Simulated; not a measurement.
## InGaAs$_{2}$: opening a crack plane

InGaAs$_{2}$, R3m, a = 4.153 Å, c = 20.424 Å. The structure is a Materials Project entry; whether it is the stable form wasn't checked. The program: PBEsol, PAW, 420 eV, Γ-centred 13×13×3 mesh on 12 atoms, Gaussian smearing 0.15 eV; no spin polarisation. One cut on (00-1) per cell of 12 atoms is opened rigidly by x, between planes of As and Ga that stand 2.44 Å apart; y is the energy per area (14.936 Å², 1 eV/Å² = 16.02 J/m²).

| x (Å) | y (J/m²) |
| --- | --- |
| 0.00 | 0.000 |
| 0.25 | 0.170 |
| 0.50 | 0.507 |
| 1.00 | 1.204 |
| 2.00 | ? |
| 3.00 | 2.219 |
| 6.00 | 2.286 |

Problem. Fit the universal binding curve y = W[1 − (1 + x/l) e^(−x/l)] to the other rows, give the peak stress, and predict the missing value.

Solution. Least squares gives W = 2.29 J/m² and l = 0.566 Å. The stress dy/dx peaks at x = l with W/(e l) = 14.9 GPa, for rigid faces. At x = 2.00: x/l = 3.534, y = 1.987 J/m². The run gave 2.000 J/m², so the fit is 0.013 J/m² too low, a small miss on the scale of the series.

Cost: 8 runs of about 12 core-minutes in all, on AMD EPYC 9R45 (Zen 5) (shared hosts).